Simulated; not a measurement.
# Al: what the functional changes

Aim: hold the geometry of Al and change the functional (LDA, PBEsol, r²SCAN), with LAPW and PAW, to see how pressure and electronic structure move. Some runs scale the volume too.

Method: DFT, scalar-relativistic, functionals as named in each step.

### Step 1. Starting point

Symmetry: Fm-3m, No. 225, cubic system. Conventional cell: a = 4.048 Å, b = 4.048 Å, c = 4.048 Å, α = 90.00°, β = 90.00°, γ = 90.00°. Al (site symmetry m-3m) is surrounded by 12 Al at 2.86 Å.

Structure file:

```
Al
1.0
     0.00000    2.02398    2.02398
     2.02398    0.00000    2.02398
     2.02398    2.02398    0.00000
Al
1
Direct
  0.00000 0.00000 0.00000
```

### Step 2. LDA, LAPW

The input, input.yaml:

```yaml
crystal:
  lattice:
    - [0.0, 2.02398, 2.02398]
    - [2.02398, 0.0, 2.02398]
    - [2.02398, 2.02398, 0.0]
  atoms:
    - { symbol: Al, position: [0.0, 0.0, 0.0] }
kpoints:
  mp_grid: { grid: [17, 17, 17] }
  band_path:
    path:
      - [0.0, 0.0, 0.0]
      - [0.5, 0.0, 0.5]
      - [0.625, 0.25, 0.625]
      - [0.375, 0.375, 0.75]
      - [0.0, 0.0, 0.0]
      - [0.5, 0.5, 0.5]
      - [0.5, 0.25, 0.75]
      - [0.5, 0.0, 0.5]
    npoints: 5
scf:
  occupations: { method: fermi_dirac, width: 0.03 }
hamiltonian:
  xc: lda
  pseudopotentials: { kind: all_electron, lapw: { basis_error: 0.0005 } }
output:
  forces: true
  stress: true
  eigenvalues: true
```

### Step 3. LDA, PAW

Changes to input.yaml since step 2:

```diff
@@ -24,3 +24,3 @@
   xc: lda
-  pseudopotentials: { kind: all_electron, lapw: { basis_error: 0.0005 } }
+  pseudopotentials: { kind: paw }
 output:
@@ -29 +29,2 @@
   eigenvalues: true
+  efg: { contact_densities: true }
```

### Step 4. LDA, LAPW, volume × 0.96

The input, input.yaml:

```yaml
crystal:
  lattice:
    - [0.0, 1.9966255657, 1.9966255657]
    - [1.9966255657, 0.0, 1.9966255657]
    - [1.9966255657, 1.9966255657, 0.0]
  atoms:
    - { symbol: Al, position: [0.0, 0.0, 0.0] }
kpoints:
  mp_grid: { grid: [17, 17, 17] }
scf:
  occupations: { method: fermi_dirac, width: 0.03 }
hamiltonian:
  xc: lda
  pseudopotentials: { kind: all_electron, lapw: { basis_error: 0.0005 } }
output:
  forces: true
  stress: true
  eigenvalues: true
```

### Step 5. LDA, PAW, volume × 0.96

Changes to input.yaml since step 4:

```diff
@@ -13,3 +13,3 @@
   xc: lda
-  pseudopotentials: { kind: all_electron, lapw: { basis_error: 0.0005 } }
+  pseudopotentials: { kind: paw }
 output:
@@ -18 +18,2 @@
   eigenvalues: true
+  efg: { contact_densities: true }
```

### Step 6. PBEsol, LAPW

The input, input.yaml:

```yaml
crystal:
  lattice:
    - [0.0, 2.02398, 2.02398]
    - [2.02398, 0.0, 2.02398]
    - [2.02398, 2.02398, 0.0]
  atoms:
    - { symbol: Al, position: [0.0, 0.0, 0.0] }
kpoints:
  mp_grid: { grid: [17, 17, 17] }
  band_path:
    path:
      - [0.0, 0.0, 0.0]
      - [0.5, 0.0, 0.5]
      - [0.625, 0.25, 0.625]
      - [0.375, 0.375, 0.75]
      - [0.0, 0.0, 0.0]
      - [0.5, 0.5, 0.5]
      - [0.5, 0.25, 0.75]
      - [0.5, 0.0, 0.5]
    npoints: 5
scf:
  occupations: { method: fermi_dirac, width: 0.03 }
hamiltonian:
  xc: pbesol
  pseudopotentials: { kind: all_electron, lapw: { basis_error: 0.0005 } }
output:
  forces: true
  stress: true
  eigenvalues: true
```

### Step 7. PBEsol, PAW

Changes to input.yaml since step 6:

```diff
@@ -24,3 +24,3 @@
   xc: pbesol
-  pseudopotentials: { kind: all_electron, lapw: { basis_error: 0.0005 } }
+  pseudopotentials: { kind: paw }
 output:
@@ -29 +29,2 @@
   eigenvalues: true
+  efg: { contact_densities: true }
```

### Step 8. r²SCAN, LAPW

Changes to input.yaml since step 7:

```diff
@@ -23,4 +23,4 @@
 hamiltonian:
-  xc: pbesol
-  pseudopotentials: { kind: paw }
+  xc: r2scan
+  pseudopotentials: { kind: all_electron, lapw: { basis_error: 0.0005 } }
 output:
@@ -29,2 +29 @@
   eigenvalues: true
-  efg: { contact_densities: true }
```

### Step 9. r²SCAN, PAW

Changes to input.yaml since step 8:

```diff
@@ -24,3 +24,3 @@
   xc: r2scan
-  pseudopotentials: { kind: all_electron, lapw: { basis_error: 0.0005 } }
+  pseudopotentials: { kind: paw }
 output:
@@ -29 +29,2 @@
   eigenvalues: true
+  efg: { contact_densities: true }
```

### Step 10. r²SCAN, LAPW, volume × 1.04

The input, input.yaml:

```yaml
crystal:
  lattice:
    - [0.0, 2.0506143701, 2.0506143701]
    - [2.0506143701, 0.0, 2.0506143701]
    - [2.0506143701, 2.0506143701, 0.0]
  atoms:
    - { symbol: Al, position: [0.0, 0.0, 0.0] }
kpoints:
  mp_grid: { grid: [17, 17, 17] }
scf:
  occupations: { method: fermi_dirac, width: 0.03 }
hamiltonian:
  xc: r2scan
  pseudopotentials: { kind: all_electron, lapw: { basis_error: 0.0005 } }
output:
  forces: true
  stress: true
  eigenvalues: true
```

### Step 11. r²SCAN, PAW, volume × 1.04

Changes to input.yaml since step 10:

```diff
@@ -13,3 +13,3 @@
   xc: r2scan
-  pseudopotentials: { kind: all_electron, lapw: { basis_error: 0.0005 } }
+  pseudopotentials: { kind: paw }
 output:
@@ -18 +18,2 @@
   eigenvalues: true
+  efg: { contact_densities: true }
```

(Steps that only read results are left out.)

**Question.** What will these runs give? Wanted: pressure, LDA; pressure, r²SCAN; pressure, PBEsol; pressure, LDA, LAPW, volume × 0.96; pressure, r²SCAN, LAPW, volume × 1.04.

The runs gave:

| quantity | value |
| --- | --- |
| pressure, LDA (LAPW) | -3.63 GPa |
| pressure, r²SCAN (LAPW) | -3.34 GPa |
| pressure, PBEsol (LAPW) | -1.94 GPa |
| pressure, LDA, LAPW, volume × 0.96 | -0.65 GPa |
| pressure, r²SCAN, LAPW, volume × 1.04 | -6.07 GPa |

**Reading.** At the same cell the pressure rises in the order LDA (-3.6 GPa) < r²SCAN (-3.3 GPa) < PBEsol (-1.9 GPa) (LAPW): the lower it is, the smaller the cell that the functional wants. A straight line through the two LDA volumes puts zero pressure near 15.77 Å³/atom. Over the pairs set side by side here (LDA, LDA, PBEsol, r²SCAN, r²SCAN), PAW stays within 0.12 GPa of LAPW.

Run times: 10 timed runs behind this took 0.96 to 4 s of wall time each (median 2.7 s), on one thread (processor not recorded). The program was a development build.
